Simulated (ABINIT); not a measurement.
# Mg3Sb2 (P-3m1) in ABINIT: reference runs

How does Mg3Sb2 come out in PBEsol? The cell is run as given.

All numbers are computed with ABINIT 10.8.3 (patched build); they aren't measurements. Logs are shortened: lines on timing, memory, paths and dates and some standing lists are left out, and cuts for length are marked. The log counts tension as positive stress, the text compression.

### Step 1. The crystal as given

Symmetry: P-3m1, No. 164, trigonal system. The conventional cell has a = 4.582 Å, b = 4.582 Å, c = 7.244 Å, α = 90.00°, β = 90.00°, γ = 120.00°. Around Sb (site symmetry 3m) lie 7 Mg at 2.82 to 3.15 Å. Mg (site symmetry -3m) has 6 Sb at 3.15 Å as nearest neighbours. Mg (site symmetry 3m) has 4 Sb at 2.82 to 2.86 Å as nearest neighbours.

### Step 2. Single point, PBEsol

Contents of run.abi:

```
pp_dirpath "./"
pseudos "Sb.upf, Mg.upf"

acell 3*1.0
rprim
     8.6587251030     0.0000000000     0.0000000000
    -4.3293625515     7.4986759035     0.0000000000
     0.0000000000     0.0000000000    13.6891760468
ntypat 2
znucl 51 12
natom 5
typat 1 1 2 2 2
xred
     0.6666666667     0.3333333333     0.7650000000
     0.3333333333     0.6666666667     0.2350000000
     0.0000000000     0.0000000000     0.0000000000
     0.6666666667     0.3333333333     0.3700000000
     0.3333333333     0.6666666667     0.6300000000

ecut 42.0

kptopt 1
ngkpt 7 7 4
nshiftk 1
shiftk 0.0 0.0 0.0

ixc -116133

nband 36
occopt 3
tsmear 0.00183747

nstep 100
tolvrs 1.0e-10

iomode 3
prtwf 0
prteig 0
prtebands 0
enunit 1
prtvol 2
prtden 1
prtvha 1
prtvclmb 1
prtpot 1
prtelf 1
```

Potentials or basis: PseudoDojo NC SR PBEsol v0.4.1 standard.

Run with:

```console
> mpirun --bind-to none -np 4 abinit run.abi > log 2>&1
```

run.abo:

```text
.Version 10.8.3 of ABINIT
 Symmetries : space group P-3 m 1 (#164); Bravais hP (primitive hexag.)
================================================================================
 Values of the parameters that define the memory need of the present run
     intxc =       0    ionmov =       0      iscf =       7    lmnmax =       6
     lnmax =       6     mgfft =      80  mpssoang =       3    mqgrid =    3994
     natom =       5  nloc_mem =       1    nspden =       1   nspinor =       1
    nsppol =       1      nsym =      12    n1xccc =    2501    ntypat =       2
    occopt =       3   xclevel =       2
       mpw =       11578          nfft =      233280          nkpt =          28
================================================================================
================================================================================

--------------------------------------------------------------------------------
------------- Echo of variables that govern the present computation ------------
--------------------------------------------------------------------------------
 -outvars: echo values of preprocessed input variables --------
            acell      1.0000000000E+00  1.0000000000E+00  1.0000000000E+00 Bohr
              amu      1.21753000E+02  2.43050000E+01
             ecut      4.20000000E+01 Hartree
           enunit           1
              ixc     -116133
         kptrlatt        7    0    0      0    7    0      0    0    4
          kptrlen      5.47567042E+01
            natom           5
            nband          36
            ngfft          54      54      80
             nkpt          28
            nstep         100
             nsym          12
           ntypat           2
           occopt           3
        prtebands           0
           prteig           0
           prtelf           1
           prtpot           1
         prtvclmb           1
           prtvha           1
           prtvol           2
            prtwf           0
            rprim      8.6587251030E+00  0.0000000000E+00  0.0000000000E+00
                      -4.3293625515E+00  7.4986759035E+00  0.0000000000E+00
                       0.0000000000E+00  0.0000000000E+00  1.3689176047E+01
          spgroup         164
           tolvrs      1.00000000E-10
           tsmear      1.83747000E-03 Hartree
            typat      1  1  2  2  2
           xangst      2.2909999984E+00  1.3227094658E+00  5.5416599962E+00
                       3.2250342445E-17  2.6454189316E+00  1.7023399988E+00
                       1.6956806318E-16 -1.4685025038E-16  8.0424555849E-16
                       2.2909999984E+00  1.3227094658E+00  2.6802799982E+00
                       3.2250342445E-17  2.6454189316E+00  4.5637199969E+00
[... 358 lines left out ...]
 kpt#   3, nband= 36, wtk=  0.03061, kpt=  0.2857  0.0000  0.0000 (reduced coord)
 -71.84309  -71.04851  -71.04773  -38.77712  -38.77088  -38.77080  -38.01362  -38.01357
 -38.01130  -38.00709  -38.00559  -38.00380  -23.36130  -23.36034  -23.36003  -23.35918
 -23.35148  -23.35144  -23.34085  -23.34060  -23.33917  -23.33805   -4.91147   -3.97355
   0.65393    1.25257    2.11029    2.94329    3.94314    4.23073    5.87697    7.06792
[... 136 lines left out ...]
 -23.35128  -23.35106  -23.34036  -23.34018  -23.33939  -23.33837   -4.28103   -4.26582
   0.54418    0.75426    2.34913    2.52367    3.39253    3.55531    6.17963    6.95872
   7.65817    7.88975    8.48480    9.07639
 kpt#  27, nband= 36, wtk=  0.03061, kpt=  0.4286  0.1429  0.5000 (reduced coord)
 -71.84309  -71.04827  -71.04797  -38.77711  -38.77094  -38.77084  -38.01407  -38.01347
 -38.01224  -38.00681  -38.00451  -38.00405  -23.36115  -23.36063  -23.35931  -23.35931
 -23.35115  -23.35080  -23.34023  -23.33982  -23.33970  -23.33832   -4.11444   -4.08771
   0.17564    0.39539    2.10369    2.32582    3.64095    3.71807    5.99797    6.42126
   7.43497    7.52108    8.45119    8.95363
 kpt#  28, nband= 36, wtk=  0.03061, kpt=  0.2857  0.2857  0.5000 (reduced coord)
 -71.84309  -71.04822  -71.04801  -38.77711  -38.77092  -38.77088  -38.01418  -38.01320
 -38.01254  -38.00672  -38.00447  -38.00406  -23.36067  -23.36029  -23.35979  -23.35954
 -23.35098  -23.35088  -23.34033  -23.33972  -23.33937  -23.33865   -4.06970   -4.05898
   0.49129    0.59079    1.33279    1.69598    3.75395    3.84788    6.57562    6.80259
   7.54154    7.65860    9.08292    9.51830
 Total charge density [el/Bohr^3]
)     Maximum=    3.3851E+00  at reduced coord.    0.3704    0.7037    0.6125
)Next maximum=    3.3851E+00  at reduced coord.    0.3333    0.7037    0.6125
)     Minimum=    4.3041E-04  at reduced coord.    0.3333    0.6667    0.2375
)Next minimum=    4.3041E-04  at reduced coord.    0.6667    0.3333    0.7625
   Integrated=    6.0000E+01

--- !EnergyTerms
iteration_state     : {dtset: 1, }
comment             : Components of total free energy in Hartree
kinetic             :  2.07737177831153E+02
hartree             :  1.13960410799178E+02
xc                  : -6.84157513348567E+01
Ewald energy        : -1.83027434919237E+02
psp_core            :  5.41791922705236E+00
local_psp           : -3.42734629009504E+02
non_local_psp       : -9.24890807956898E+01
internal            : -3.59551388201904E+02
'-kT*entropy'       : -1.64143616716955E-05
total_energy        : -3.59551404616266E+02
total_energy_eV     : -9.78389214629820E+03
band_energy         : -5.78071767959450E+01
...

 Cartesian components of stress tensor (hartree/bohr^3)
  sigma(1 1)=  2.39022222E-05  sigma(3 2)=  0.00000000E+00
  sigma(2 2)=  2.39022223E-05  sigma(3 1)=  0.00000000E+00
  sigma(3 3)=  1.32356563E-06  sigma(2 1)=  0.00000000E+00

-Cartesian components of stress tensor (GPa)         [Pressure= -4.8180E-01 GPa]
- sigma(1 1)=  7.03227656E-01  sigma(3 2)=  0.00000000E+00
- sigma(2 2)=  7.03227660E-01  sigma(3 1)=  0.00000000E+00
- sigma(3 3)=  3.89406453E-02  sigma(2 1)=  0.00000000E+00

== END DATASET(S) ==============================================================
================================================================================

 -outvars: echo values of variables after computation  --------
            acell      1.0000000000E+00  1.0000000000E+00  1.0000000000E+00 Bohr
           etotal     -3.5955140462E+02
            fcart     -4.9755966448E-29  8.6179861868E-29  8.7753454249E-03
                       7.4633949672E-29  1.5799641342E-28 -8.7753454249E-03
                       7.4633949672E-29  1.5799641342E-28 -0.0000000000E+00
                       3.2341378191E-28  8.7616192899E-28 -3.1294319826E-03
                      -4.2292571481E-28 -1.2783346177E-27  3.1294319826E-03
            rprim      8.6587251030E+00  0.0000000000E+00  0.0000000000E+00
                      -4.3293625515E+00  7.4986759035E+00  0.0000000000E+00
                       0.0000000000E+00  0.0000000000E+00  1.3689176047E+01
           strten      2.3902222207E-05  2.3902222344E-05  1.3235656301E-06
                       0.0000000000E+00  0.0000000000E+00  0.0000000000E+00
           xangst      2.2909999984E+00  1.3227094658E+00  5.5416599962E+00
                       3.2250342445E-17  2.6454189316E+00  1.7023399988E+00
                       1.6956806318E-16 -1.4685025038E-16  8.0424555849E-16
                       2.2909999984E+00  1.3227094658E+00  2.6802799982E+00
                       3.2250342445E-17  2.6454189316E+00  4.5637199969E+00
             xred      6.6666666667E-01  3.3333333333E-01  7.6500000000E-01
                       3.3333333333E-01  6.6666666667E-01  2.3500000000E-01
                       1.8503717077E-17 -3.7007434154E-17  1.1102230246E-16
                       6.6666666667E-01  3.3333333333E-01  3.7000000000E-01
                       3.3333333333E-01  6.6666666667E-01  6.3000000000E-01
 Calculation completed.
```

It took 1.7 min on 4 MPI ranks of Intel Xeon 6975P-C (Granite Rapids), shared host; peak memory 0.68 GiB.

What came out:

| Property | Result |
| --- | --- |
| Free energy | -9783.8921 eV |
| Pressure | -0.5 GPa |
| Largest force | 0.451 eV/Å |
| Band gap on the k mesh | 0.35 eV, indirect (least direct gap 1.09 eV) |
| Valence electrons inside the program's atomic spheres | Sb 11.27; Mg 8.21, 8.30 |

Forces on the atoms (eV/Å):
```
Sb   0.000  0.000  0.451
Sb   0.000  0.000 -0.451
Mg   0.000  0.000  0.000
Mg   0.000  0.000 -0.161
Mg   0.000  0.000  0.161
```

Caveat: spin-orbit coupling is left out, which moves the levels of the heavy elements; an odd mesh through Γ misses points on the zone boundary, where band edges often lie.
